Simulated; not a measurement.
**Two inputs for Na2CdGe2S6**

Cell: a refined structure from the COD.

Space group Cc (No. 9); a = 7.3120, b = 12.6720, c = 11.5280 Å, β = 98.87°.

| site | Wyckoff | site symmetry | x | y | z |
| --- | --- | --- | --- | --- | --- |
| Na1 | 4a | 1 | 0.6222 | 0.3000 | 0.2804 |
| Na3 | 4a | 1 | 0.5219 | 0.0115 | 0.6486 |
| Cd | 4a | 1 | 0.6886 | 0.7513 | 0.4409 |
| Ge7 | 4a | 1 | 0.5628 | 0.3628 | 0.6634 |
| Ge9 | 4a | 1 | 0.8788 | 0.0246 | 0.4148 |
| S11 | 4a | 1 | 0.6177 | 0.9453 | 0.4242 |
| S13 | 4a | 1 | 0.1345 | 0.9341 | 0.4973 |
| S15 | 4a | 1 | 0.3715 | 0.6869 | 0.4705 |
| S17 | 4a | 1 | 0.9091 | 0.9994 | 0.7258 |
| S19 | 4a | 1 | 0.3932 | 0.2206 | 0.6360 |
| S21 | 4a | 1 | 0.3236 | 0.8436 | 0.7800 |

One atom of each set is listed; the run and its k-mesh use a cell of 22 atoms with edges of 7.32, 7.32, 11.53 Å.

Reference run. Method: Kohn–Sham DFT, PBE, plane waves and PAW, scalar-relativistic, 420 eV cutoff, Γ-centred 5×5×3 k-points, Fermi–Dirac smearing 0.02 eV.

Q: The input is changed as follows: `kpoints.mp_grid.grid`: [5, 5, 3] → [2, 2, 2]; `hamiltonian.xc`: pbe → pbesol. What happens to V_zz (10²¹ V/m²) and η?

A: 

```csv
site,V_zz reference,η reference,V_zz changed,η changed
Na1,-0.46,0.69,-0.44,0.73
Na3,0.33,0.98,0.32,0.98
Cd,-2.05,0.26,-1.81,0.09
Ge7,5.34,0.85,5.27,0.85
Ge9,-7.04,0.81,-7.07,0.79
S11,14.27,0.62,13.83,0.62
S13,-15.56,0.61,-15.42,0.61
S15,14.69,0.67,14.27,0.67
S17,-14.63,0.70,-14.49,0.70
S19,15.08,0.61,14.81,0.63
S21,14.16,0.98,13.90,1.00
```

The largest change of V_zz is on S11, from 14.27 to 13.83. In per cent, |V_zz| changes by -12 on Cd, -1 to 0 on Ge, -3 to -1 on S (all sites that start above 0.5). Where |V_zz| stays above 0.1, η moves most on Cd, from 0.26 to 0.09. SCF iterations: 7 and 8. In the changed run the k-mesh is coarser than the standard one, so its values aren't converged ones.

On the reference run: The largest force is 0.6 eV/Å, so the atoms aren't at the calculated equilibrium and relaxing them would move these values. Without spin–orbit coupling (the program notes it for Cd) the gradients can shift by some per cent, and by up to a factor of two, as the program warns.

Of two timed runs behind this (inputs of 22 atoms), the shorter took 38 s of wall time and the longer 4.8 min, on one thread of Arm Neoverse V1. Launch command: `dft run input.yaml --threads 1 --pin off --max-ram 3072MiB --backend cpu --events-out ev --progress --plain --runs-dir out`. The hosts were shared, and the program was a development build.
